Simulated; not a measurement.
# CrB4 (Immm): further runs

One crystal, CrB4, is run at these levels: LDA, PBE, PBEsol, RPBE; tasks: relaxation of cell and atoms.

Everything below comes from runs of the program. Logs are shortened: lines on timing, memory, paths and dates and some standing lists are left out, and cuts for length are marked.

## 1. The structure

Symmetry: Immm, No. 71, orthorhombic system. The conventional cell has a = 2.872 Å, b = 4.748 Å, c = 5.486 Å, α = 90.00°, β = 90.00°, γ = 90.00°. Cr (site symmetry mmm) is surrounded by 12 B at 2.10 to 2.22 Å. Around B (site symmetry m) lie 4 B at 1.71 to 1.85 Å.

## 2. Relaxation of cell and atoms, LDA, collinear spin, ferromagnetic start

input.yaml

```yaml
crystal:
  lattice:
    - [-1.43585, 2.3741, 2.7428]
    - [1.43585, -2.3741, 2.7428]
    - [1.43585, 2.3741, -2.7428]
  atoms:
    - { symbol: Cr, position: [0.0, 0.0, 0.0], spin: 3.0 }
    - { symbol: B, position: [0.5374, 0.3441, 0.1933] }
    - { symbol: B, position: [0.4626, 0.6559, 0.8067] }
    - { symbol: B, position: [0.8492, 0.6559, 0.1933] }
    - { symbol: B, position: [0.1508, 0.3441, 0.8067] }
hamiltonian:
  xc: lda
  pseudopotentials: { kind: paw }
magnetization:
  spin_polarized: true
kpoints:
  mp_grid: { grid: [11, 11, 11] }
scf:
  occupations: { method: fermi_dirac, width: 0.05 }
output:
  forces: true
  stress: true
  eigenvalues: true
relax:
  f_tol: 0.01
  max_steps: 40
  cell: { stress_tol: 0.05 }
```

Potentials or basis: built-in PAW.

On the command line:

```sh
$ dft run input.yaml --threads 2 --pin off --max-ram 5632MiB --backend cpu --events-out ev --progress --plain --runs-dir out
```

What it wrote:

```text
Warning: RAYON_NUM_THREADS=2 ignored (pool sized by the plan → 2); use --threads N
Engine: dft, x86_64-unknown-linux-gnu
Pseudopotentials: kind: paw
Pseudopotential: Cr, paw, valence charge 14, recommended cutoff 420 eV (normal), Cr.paw
Pseudopotential: B, paw, valence charge 3, recommended cutoff 420 eV (normal), B.paw
Functional definition: SPW92
  exchange = slater_x
  correlation = pw_c
Crystal: 5 atoms, lattice volume = 37.399 Å³
Basis set: ecut = 420 eV, 747 PW (Γ)
Bands: 20, of which v1, the nominal top of the filled ones, is band 13 counted from 1 (12 counted from 0)
Symmetry: 8 space group operations
Space group: Immm (ITA 71), of the structure as read, at distance tolerance 3.3e-5 Å
Magnetic group: BNS 71.533 (UNI 631), of the structure as read, at distance tolerance 3.3e-5 Å
k-points: 216 of 1331
Non-local potential: Cr, projectors of the file, l = 0: 3, l = 1: 2, l = 2: 3, l = 3: 1
Non-local potential: B, projectors of the file, l = 0: 2, l = 1: 2, l = 2: 1
PAW form: soft (Blöchl's): semilocal exchange-correlation on the pseudo side does not see the compensation charge
PAW frozen core: Cr, regenerated for the run's functional, and the local potential with it (the file was generated under x = pbe(κ = 0.804, μ = 0.2195149727645171), c = pbe(β = 0.06672455060314922))
PAW frozen core: B, regenerated for the run's functional, and the local potential with it (the file was generated under x = pbe(κ = 0.804, μ = 0.2195149727645171), c = pbe(β = 0.06672455060314922))
PAW one-centre angular grid: Cr, 590 points (default); XC on 64 Gauss nodes
PAW one-centre angular grid: B, 110 points (default); XC on 64 Gauss nodes
Initial density: superposition of atomic densities (chi_scale 0.1, normalization cell)
Starting moments: Σ|m| = 3 μB on 1 of 5 sites
Initial wavefunctions: pseudopotential atomic-orbital guess
Functional: x = slater, c = lda
SCF iter   1: F=—  HF=-3927.651149 eV  |F-HF|=—  |Δ(HF+E_count)|=         —  Δρ=1.82e-1 (↑1.82e-1 ↓6.54e-2)  dr2=2.33e1  dr2_m=1.92e0  M=0.958 μB ∫|m|=1.617 μB  β_m=0.30  ethr=3.10e-3  ⟨swp⟩=6.0  Hψ=39012  notcnv=0
Mixer restart at iter 1: flushing history
preconditioner: auto → Kerker (q_TF=auto, 2.568 Å⁻¹)  [metal: Δε(μ)=0.008 eV  Ē_g=11.008 eV  σ=0.050 eV  W_gap=0.04  n_scr=14 (ndim 8)  ℏωp=25.8 eV  f_vac=0.000  D(μ)=1.35/eV (n_scr^D=10)]
spin=Collinear: Kerker preconditioning applied to the charge; magnetization (m = ρ↑ − ρ↓) channel mixes plain (no charge-response kernel on spin).
SCF iter   2: F=—  HF=-3923.891257 eV  |F-HF|=—  |Δ(HF+E_count)|=    3.76e0  Δρ=8.84e-2 (↑8.84e-2 ↓3.95e-2)  dr2=5.39e0  dr2_m=6.85e-1  M=0.942 μB ∫|m|=1.685 μB  β_m=0.43  ethr=3.10e-3  ⟨swp⟩=3.0  Hψ=22115  notcnv=0  defer=732
SCF iter   3: F=—  HF=-3922.684340 eV  |F-HF|=—  |Δ(HF+E_count)|=    1.21e0  Δρ=3.86e-2 (↑2.49e-2 ↓3.86e-2)  dr2=3.03e-1  dr2_m=2.49e-1  M=0.693 μB ∫|m|=1.447 μB  β_m=0.71  ethr=3.10e-3  ⟨swp⟩=3.2  Hψ=19262  notcnv=0  defer=791
SCF iter   4: F=—  HF=-3923.525232 eV  |F-HF|=—  |Δ(HF+E_count)|=   8.41e-1  Δρ=2.41e-2 (↑2.16e-2 ↓2.41e-2)  dr2=6.65e-2  dr2_m=1.70e-1  M=0.296 μB ∫|m|=0.906 μB  β_m=0.86  ethr=1.17e-3  ⟨swp⟩=2.4  Hψ=19674  notcnv=0  defer=806
SCF iter   5: F=—  HF=-3923.856566 eV  |F-HF|=—  |Δ(HF+E_count)|=         —  Δρ=3.29e-2 (↑2.03e-2 ↓3.29e-2)  dr2=8.76e-2  dr2_m=2.39e-1  M=0.009 μB ∫|m|=0.167 μB  β_m=0.86  ethr=2.56e-4  ⟨swp⟩=2.0  Hψ=15975  notcnv=0  defer=807
Mixer restart at iter 5: flushing history
SCF iter   6: F=—  HF=-3923.826673 eV  |F-HF|=—  |Δ(HF+E_count)|=   2.99e-2  Δρ=1.51e-2 (↑1.51e-2 ↓2.82e-3)  dr2=6.76e-2  dr2_m=1.94e-2  M=0.003 μB ∫|m|=0.059 μB  β_m=0.92  ethr=2.56e-4  ⟨swp⟩=2.6  Hψ=17728  notcnv=0  defer=813
SCF iter   7: F=—  HF=-3923.837033 eV  |F-HF|=—  |Δ(HF+E_count)|=   1.04e-2  Δρ=1.05e-2 (↑6.76e-3 ↓1.05e-2)  dr2=9.43e-2  dr2_m=1.31e-3  M=0.001 μB ∫|m|=0.019 μB  β_m=0.74  ethr=2.56e-4  ⟨swp⟩=2.9  Hψ=20565  notcnv=0  defer=799
SCF iter   8: F=—  HF=-3923.815847 eV  |F-HF|=—  |Δ(HF+E_count)|=   2.12e-2  Δρ=1.24e-3 (↑4.80e-4 ↓1.24e-3)  dr2=8.77e-4  dr2_m=7.32e-5  M=0.000 μB ∫|m|=0.006 μB  β_m=0.87  ethr=2.56e-4  ⟨swp⟩=2.0  Hψ=16398  notcnv=0  defer=802
SCF iter   9: F=—  HF=-3923.815534 eV  |F-HF|=—  |Δ(HF+E_count)|=   3.14e-4  Δρ=1.61e-4 (↑1.55e-4 ↓1.61e-4)  dr2=3.33e-5  dr2_m=2.96e-8  M=-0.000 μB ∫|m|=0.000 μB  β_m=0.93  ethr=3.37e-6  ⟨swp⟩=3.0  Hψ=16391  notcnv=0  defer=782
SCF iter  10: F=—  HF=-3923.815527 eV  |F-HF|=—  |Δ(HF+E_count)|=   7.14e-6  Δρ=4.02e-5 (↑4.02e-5 ↓2.51e-5)  dr2=2.11e-6  dr2_m=2.88e-8  M=-0.000 μB ∫|m|=0.000 μB  β_m=0.97  ethr=1.28e-7  ⟨swp⟩=2.9  Hψ=13844  notcnv=0  defer=782
SCF iter  11: F=—  HF=-3923.815526 eV  |F-HF|=—  |Δ(HF+E_count)|=   1.73e-7  Δρ=3.67e-6 (↑3.67e-6 ↓3.59e-6)  dr2=3.15e-8  dr2_m=4.65e-10  M=-0.000 μB ∫|m|=0.000 μB  β_m=0.98  ethr=8.10e-9  ⟨swp⟩=2.4  Hψ=11362  notcnv=0  defer=782
SCF iter  12: F=—  HF=-3923.815526 eV  |F-HF|=—  |Δ(HF+E_count)|=   2.53e-8  Δρ=6.08e-6 (↑2.95e-6 ↓6.08e-6)  dr2=3.20e-8  dr2_m=8.88e-10  M=-0.000 μB ∫|m|=0.000 μB  β_m=0.99  ethr=1.21e-10  ⟨swp⟩=2.5  Hψ=13708  notcnv=0  defer=782
SCF iter  13: F=—  HF=-3923.815526 eV  |F-HF|=—  |Δ(HF+E_count)|=   2.02e-9  Δρ=7.70e-7 (↑2.79e-7 ↓7.70e-7)  dr2=2.36e-10  dr2_m=3.66e-11  M=-0.000 μB ∫|m|=0.000 μB  β_m=0.92  ethr=1.21e-10  ⟨swp⟩=2.2  Hψ=10361  notcnv=0  defer=782
[... 118 lines left out ...]
SCF iter   5: F=—  HF=-3923.913354 eV  |F-HF|=—  |Δ(HF+E_count)|=  6.55e-11  Δρ=5.92e-8 (↑5.92e-8 ↓5.87e-8)  dr2=5.80e-12  dr2_m=4.10e-17  M=-0.000 μB ∫|m|=0.000 μB  β_m=0.84  ethr=1.00e-12  ⟨swp⟩=1.3  Hψ=8788  notcnv=0
SCF iter   6: F=-3923.913354 eV  HF=-3923.913354 eV  |F-HF|=1.18e-11  |Δ(HF+E_count)|=  1.18e-11  Δρ=7.89e-8 (↑7.88e-8 ↓7.89e-8)  dr2=1.13e-11  dr2_m=1.84e-18  M=0.000 μB ∫|m|=0.000 μB  ethr=1.00e-12  ⟨swp⟩=2.2  Hψ=23605  notcnv=0
the starting moments were not kept: the SCF closed with an absolute magnetisation of 1.4e-9 μB, where they sum to 3 μB in size (1 site). That is at most 0.1 of that sum. Measured as dr2_m measures the in/out step, that magnetisation stands 6.2e-19 eV from none, at or under the dr2_threshold of 5.0e-11 eV: it is no larger than a step whose dr2_m would equal this threshold.
SCF 9 converged in 6 iterations: F = -3923.913354 eV  dr2 = 1.13e-11
relax step   9: F+E_penalty+E_count = -3923.91335376 eV  Δ(F+E_penalty+E_count) = +2.190e-5 eV  max|allowed force component| = 1.737e-4 eV/Å  Δτ_max = 0.0000 Å  P = -0.000 GPa  Ω = 35.586 Å³  stress off target by 4.32e-3 GPa  SCF on the basis re-selected at this cell (its energy is not comparable with the rows above)  (6 SCF iters)
[... 1 line left out ...]
SCF converged after 6 iterations
Magnetization: 0.0000 μB (13.0000 up, 13.0000 down)
Absolute magnetization: 0.0000 μB (∫|ρ↑−ρ↓|, with the PAW one-centre terms)
Spin contamination: 0.0000 ħ² per cell (⟨S²⟩ above its minimum at these occupations)
Per-site moments (μB) at R_I (Å): [(6.050040093073144e-10, 0.8539463598147825), (-9.95885467012621e-11, 0.7052257293673435), (-9.958859768543205e-11, 0.7052257293673435), (-9.958855608551691e-11, 0.7052257293673435), (-9.958856674383105e-11, 0.7052257293673435)]
Free energy (F): -3923.913354 eV
Harris-Foulkes:  -3923.913354 eV  (|F-HF|=1.18e-11)
Internal energy: -3923.909689 eV  (E = F + TS)
E sigma→0 (E₀):  -3923.911521 eV
Entropy (-TS):   -0.003665 eV (-0.733 meV/atom)
Fermi energy:    14.150989 eV
--- Per-component energies (eV) ---
  E_band       = -130.858168
  E_kinetic    = 549.364992
  E_local      = -1772.460104  (includes V_loc(G=0)·N_el)
  E_nonlocal   = 131.480460
  E_hartree    = 775.667482
  E_xc         = -271.530959
  E_vxc        = -336.553388  (∫ρ·V_xc dr)
  E_paw        = -1432.138509  (= ΣΔE_a)
  E_vpaw       = -254.025201  (= ΣTr[D̂ρ^β])
  E_aug_tail   = 0.000285  (compensation charges beyond the density's cutoff)
  E_ewald      = -1904.841799
  E_core_change = 0.548462  (= ΣΔE_core)
  E_smearing   = -0.003665  (= −TS)
  E_closure    = 0.000000  (closes the sum)
  Σ components = -3923.913354   (vs F -3923.913354, Δ=0.00e0)
--- Forces (eV/Å), atoms counted from 1 ---
  atom   1  Cr     0.00000000     0.00000000     0.00000000
  atom   2  B      0.00000000    -0.00017370    -0.00013569
  atom   3  B      0.00000000     0.00017370     0.00013569
  atom   4  B      0.00000000    -0.00017370     0.00013569
  atom   5  B      0.00000000     0.00017370    -0.00013569
  max |Σ_I F_I| component: 0.00e0 eV/Å
--- Stress (GPa, compression-positive) ---
        0.002138       0.000000       0.000000
        0.000000       0.000759      -0.000000
        0.000000      -0.000000      -0.004315
  P = ⅓ Tr σ = -0.0005 GPa (-0.005 kbar)
--- Band table (eV; the first three rows and the last of 432) ---
  k-point 0 ↑: bands = ["-56.7719", "-28.5333", "-28.5250", "-28.4854", "-0.5552", "5.9463", "8.2793", "8.9391", "9.0160", "9.6475", "11.4204", "11.6759", "13.3718", "17.5889", "18.3059", "18.7135", "18.7226", "19.0907", "19.3861", "20.2538"]
  k-point 1 ↑: bands = ["-56.7701", "-28.5314", "-28.5236", "-28.5036", "-0.3767", "5.9117", "7.8807", "9.1103", "9.1802", "10.0311", "11.2843", "11.3685", "13.1546", "17.2122", "17.8037", "18.0941", "18.3071", "19.6825", "19.7662", "20.6287"]
  k-point 2 ↑: bands = ["-56.7652", "-28.5522", "-28.5261", "-28.5200", "0.1486", "5.8714", "7.2601", "9.3229", "9.8124", "10.4120", "10.5872", "10.8692", "12.7562", "16.2865", "17.0807", "17.6460", "17.9540", "19.9175", "20.7373", "20.9417"]
  k-point 215 ↓: bands = ["-56.7693", "-28.5408", "-28.5393", "-28.5075", "3.1341", "3.4350", "4.8346", "5.9571", "10.5506", "12.1705", "12.7165", "12.7975", "13.9899", "14.7946", "14.9553", "16.6846", "17.3595", "23.4968", "24.0500", "24.3661"]
--- Relaxed structure (7 steps of the walk, 7 accepted, 2 SCFs on fresh bases) ---
  F+E_penalty+E_count = -3923.91335376 eV   max|allowed force component| = 1.737e-4 eV/Å   (the final SCF, on the basis selected at the relaxed cell)
  cell:  # Å, volume = 35.5862 Å³
    - [-1.404001842385852, 2.3370234567838772, 2.7113854565719424]
    - [1.404001842385852, -2.3370234567838772, 2.7113854565719424]
    - [1.404001842385852, 2.3370234567838772, -2.7113854565719424]
  atoms:
    - { symbol: Cr, position: [1.598377323490692e-20, -4.90157034317178e-35, 1.5983773234906873e-20] }
    - { symbol: B, position: [0.5383081449751236, 0.3423648943332877, 0.19594325064183593] }
    - { symbol: B, position: [0.4616918550248764, 0.6576351056667123, 0.8040567493581641] }
    - { symbol: B, position: [0.8535783563085484, 0.6576351056667125, 0.195943250641836] }
    - { symbol: B, position: [0.14642164369145172, 0.34236489433328765, 0.8040567493581641] }
```

Wall time 4.2 min (2 threads of Intel Xeon at 2.50GHz (Skylake/Cascade Lake), shared host); peak memory 0.57 GiB.

Results:

```yaml
Free_energy: -3923.9134 eV
Relaxed_volume: 7.12 Å³/atom
Relaxed_cell: a = 3.845 Å, b = 3.845 Å, c = 3.845 Å, α = 137.17°, β = 105.14°, γ = 90.32°
Space_group_after_relaxing_to_0.05_Å: Immm (No. 71)
Energy_gained_by_relaxing: 19.6 meV/atom
Ionic_steps: 9
Pressure_after_relaxing: 0.0 GPa
Band_gap_on_the_k_mesh: none (metal or under the smearing width)
Net_moment: 0.00 μB per cell
Absolute_moment: 0.00 μB per cell
```

The path:
| step | energy change (eV) | largest force (eV/Å) | volume (Å³) |
| --- | --- | --- | --- |
| 1 | 0.0000 | 0.4783 | 37.40 |
| 2 | -0.0793 | 0.2939 | 36.30 |
| 3 | -0.1003 | 0.0526 | 35.48 |
| 4 | -0.1006 | 0.0217 | 35.58 |
| 5 | -0.1006 | 0.0017 | 35.60 |
| 6 | -0.1006 | 0.0007 | 35.60 |
| 7 | -0.0978 | 0.0007 | 35.60 |
| 8 | -0.0979 | 0.0002 | 35.59 |
| 9 | -0.0978 | 0.0002 | 35.59 |

Final structure:
```
Cr B
1.0
    -1.40400    2.33702    2.71139
     1.40400   -2.33702    2.71139
     1.40400    2.33702   -2.71139
Cr B
1 4
Direct
  0.00000 0.00000 0.00000
  0.53831 0.34236 0.19594
  0.46169 0.65764 0.80406
  0.85358 0.65764 0.19594
  0.14642 0.34236 0.80406
```

Levels at points of the mesh, in eV from the Fermi level:
Spin up:
```csv
k point,band 9,band 10,band 11,band 12,band 13,band 14,band 15,band 16,band 17,band 18
"(0.00, 0.00, 0.00)",-5.13,-4.50,-2.73,-2.48,-0.78,3.44,4.15,4.56,4.57,4.94
```
Spin down:
| k point | band 11 | band 12 | band 13 | band 14 | band 15 | band 16 |
| --- | --- | --- | --- | --- | --- | --- |
| (0.00, 0.00, 0.00) | -2.73 | -2.48 | -0.78 | 3.44 | 4.15 | 4.56 |

Caveat: the starting moments collapsed, and a magnetic state may lie lower; the plane-wave basis is chosen anew once the cell has moved, so the energies of steps on either side of that aren't comparable; the pressure holds a Pulay correction of +0.3 GPa for the finite cutoff; the PAW data sets come from PBE, with cores solved anew for the run's functional, which leaves a small shift of forces and pressure; the starting moments weren't kept. LDA usually gives volumes a few per cent too small.

## 3. Relaxation of cell and atoms, PBE, collinear spin, ferromagnetic start

input.yaml: that of step 2 with these lines changed.

```diff
@@ -12,3 +12,3 @@
 hamiltonian:
-  xc: lda
+  xc: pbe
   pseudopotentials: { kind: paw }
```

Potentials or basis: built-in PAW.

On the command line:

```sh
$ dft run input.yaml --threads 2 --pin off --max-ram 5632MiB --backend cpu --events-out ev --progress --plain --runs-dir out
```

Run time: 3.1 min. Hardware: 2 threads of Intel Xeon at 2.50GHz (Skylake/Cascade Lake), shared host; peak memory 0.57 GiB.

Results (log left out):

```
Free energy                            : -4002.9442 eV
Relaxed volume                         : 7.42 Å³/atom
Relaxed cell                           : a = 3.896 Å, b = 3.896 Å, c = 3.896 Å, α = 137.05°, β = 104.98°, γ = 90.55°
Space group after relaxing (to 0.05 Å) : Immm (No. 71)
Energy gained by relaxing              : 3.5 meV/atom
Ionic steps                            : 6
Pressure after relaxing                : 0.0 GPa
Band gap on the k mesh                 : none (metal or under the smearing width)
Net moment                             : 0.00 μB per cell
Absolute moment                        : 0.00 μB per cell
```

The path:
```csv
step,energy change (eV),largest force (eV/Å),volume (Å³)
1,0.0000,0.4354,37.40
2,-0.0114,0.2747,37.19
3,-0.0177,0.0324,37.05
4,-0.0178,0.0023,37.10
5,-0.0178,0.0005,37.10
6,-0.0173,0.0006,37.10
```

Final structure:
```yaml
crystal:
  lattice:
    - [-1.42616, 2.37227, 2.74175]
    - [1.42616, -2.37227, 2.74175]
    - [1.42616, 2.37227, -2.74175]
  atoms:
    - { symbol: Cr, position: [0.00000, 0.00000, 0.00000] }
    - { symbol: B, position: [0.53783, 0.34217, 0.19566] }
    - { symbol: B, position: [0.46217, 0.65783, 0.80434] }
    - { symbol: B, position: [0.85349, 0.65783, 0.19566] }
    - { symbol: B, position: [0.14651, 0.34217, 0.80434] }
```

Levels at points of the mesh, in eV from the Fermi level:
Spin up:
| k point | band 10 | band 11 | band 12 | band 13 | band 14 | band 15 | band 16 | band 17 |
| --- | --- | --- | --- | --- | --- | --- | --- | --- |
| (0.00, 0.00, 0.00) | -4.32 | -2.62 | -2.38 | -0.73 | 3.24 | 3.97 | 4.37 | 4.47 |
Spin down:
```tsv
k point	band 9	band 10	band 11	band 12	band 13	band 14	band 15	band 16	band 17	band 18
(0.00, 0.00, 0.00)	-4.89	-4.32	-2.62	-2.38	-0.73	3.24	3.97	4.37	4.47	4.74
```

Caveat: the starting moments collapsed, and a magnetic state may lie lower; the plane-wave basis is chosen anew once the cell has moved, so the energies of steps on either side of that aren't comparable; the starting moments weren't kept.

## 4. Relaxation of cell and atoms, PBEsol, collinear spin, ferromagnetic start

input.yaml: that of step 3 with these lines changed.

```diff
@@ -12,3 +12,3 @@
 hamiltonian:
-  xc: pbe
+  xc: pbesol
   pseudopotentials: { kind: paw }
```

On the command line:

```sh
$ dft run input.yaml --threads 2 --pin off --max-ram 5632MiB --backend cpu --events-out ev --progress --plain --runs-dir out
```

Run time: 3.8 min. Hardware: 2 threads of Intel Xeon at 2.50GHz (Skylake/Cascade Lake), shared host; peak memory 0.58 GiB.

It converged, with:

- Free energy: -3961.6039 eV
- Relaxed volume: 7.28 Å³/atom
- Relaxed cell: a = 3.873 Å, b = 3.873 Å, c = 3.873 Å, α = 137.15°, β = 105.15°, γ = 90.31°
- Space group after relaxing (to 0.05 Å): Immm (No. 71)
- Energy gained by relaxing: 8.5 meV/atom
- Ionic steps: 8
- Pressure after relaxing: 0.0 GPa
- Band gap on the k mesh: none (metal or under the smearing width)
- Net moment: 0.00 μB per cell
- Absolute moment: 0.00 μB per cell

The path:
```
step  energy change (eV)  largest force (eV/Å)  volume (Å³)
   1              0.0000                0.4802        37.40
   2             -0.0332                0.2905        36.77
   3             -0.0437                0.0515        36.30
   4             -0.0440                0.0111        36.37
   5             -0.0440                0.0007        36.39
   6             -0.0425                0.0005        36.39
   7             -0.0425                0.0002        36.39
   8             -0.0425                0.0003        36.39
```

Final structure:
```
CELL_PARAMETERS angstrom
-1.41483 2.35389 2.73145
1.41483 -2.35389 2.73145
1.41483 2.35389 -2.73145
ATOMIC_POSITIONS crystal
Cr 0.00000 0.00000 0.00000
B 0.53823 0.34231 0.19592
B 0.46177 0.65769 0.80408
B 0.85362 0.65769 0.19592
B 0.14638 0.34231 0.80408
```

Levels at points of the mesh, in eV from the Fermi level:
Spin up:
```tsv
k point	band 9	band 10	band 11	band 12	band 13	band 14	band 15	band 16	band 17	band 18
(0.00, 0.00, 0.00)	-5.03	-4.44	-2.67	-2.43	-0.76	3.33	4.08	4.50	4.51	4.73
```
Spin down:
```
           k point  band 10  band 11  band 12  band 13  band 14  band 15  band 16  band 17
(0.00, 0.00, 0.00)    -4.44    -2.67    -2.43    -0.76     3.33     4.08     4.50     4.51
```

Caveat: the starting moments collapsed, and a magnetic state may lie lower; the plane-wave basis is chosen anew once the cell has moved, so the energies of steps on either side of that aren't comparable; the PAW data sets come from PBE, with cores solved anew for the run's functional, which leaves a small shift of forces and pressure; the starting moments weren't kept.

## 5. Relaxation of cell and atoms, RPBE, collinear spin, ferromagnetic start

input.yaml: that of step 4 with these lines changed.

```diff
@@ -12,3 +12,3 @@
 hamiltonian:
-  xc: pbesol
+  xc: rpbe
   pseudopotentials: { kind: paw }
@@ -24,2 +24,6 @@
   eigenvalues: true
+  write_density: true
+  write_potential: true
+  elf: true
+  volumetric_format: npy
 relax:
```

On the command line:

```sh
$ dft run input.yaml --threads 2 --pin off --max-ram 5632MiB --backend cpu --events-out ev --progress --plain --runs-dir out
```

Wall time 4.3 min (2 threads of Intel Xeon at 2.50GHz (Skylake/Cascade Lake), shared host); peak memory 0.59 GiB.

It converged, with:

| Quantity | Value |
| --- | --- |
| Free energy | -4011.7509 eV |
| Relaxed volume | 7.55 Å³/atom |
| Relaxed cell | a = 3.917 Å, b = 3.917 Å, c = 3.917 Å, α = 137.01°, β = 104.94°, γ = 90.62° |
| Space group after relaxing (to 0.05 Å) | Immm (No. 71) |
| Energy gained by relaxing | 3.6 meV/atom |
| Ionic steps | 9 |
| Pressure after relaxing | 0.0 GPa |
| Band gap on the k mesh | none (metal or under the smearing width) |
| Net moment | 0.00 μB per cell |
| Absolute moment | 0.00 μB per cell |

Step by step:
```tsv
step	energy change (eV)	largest force (eV/Å)	volume (Å³)
1	0.0000	0.4356	37.40
2	-0.0108	0.2750	37.55
3	-0.0170	0.0454	37.77
4	-0.0172	0.0086	37.75
5	-0.0173	0.0015	37.73
6	-0.0173	0.0005	37.73
7	-0.0179	0.0006	37.73
8	-0.0179	0.0001	37.73
9	-0.0179	0.0001	37.73
```

Final structure:
```
Cr B
1.0
    -1.43520    2.38606    2.75463
     1.43520   -2.38606    2.75463
     1.43520    2.38606   -2.75463
Cr B
1 4
Direct
  0.00000 0.00000 0.00000
  0.53775 0.34207 0.19568
  0.46225 0.65793 0.80432
  0.85361 0.65793 0.19568
  0.14639 0.34207 0.80432
```

Levels at points of the mesh, in eV from the Fermi level:
Spin up:
```
           k point  band 11  band 12  band 13  band 14  band 15  band 16
(0.00, 0.00, 0.00)    -2.58    -2.35    -0.72     3.16     3.91     4.30
```
Spin down:
```csv
k point,band 11,band 12,band 13,band 14,band 15,band 16
"(0.00, 0.00, 0.00)",-2.58,-2.35,-0.72,3.16,3.91,4.30
```

Caveat: the starting moments collapsed, and a magnetic state may lie lower; the plane-wave basis is chosen anew once the cell has moved, so the energies of steps on either side of that aren't comparable; the PAW data sets come from PBE, with cores solved anew for the run's functional, which leaves a small shift of forces and pressure; the starting moments weren't kept. RPBE and its kin give volumes clearly too large for solids.
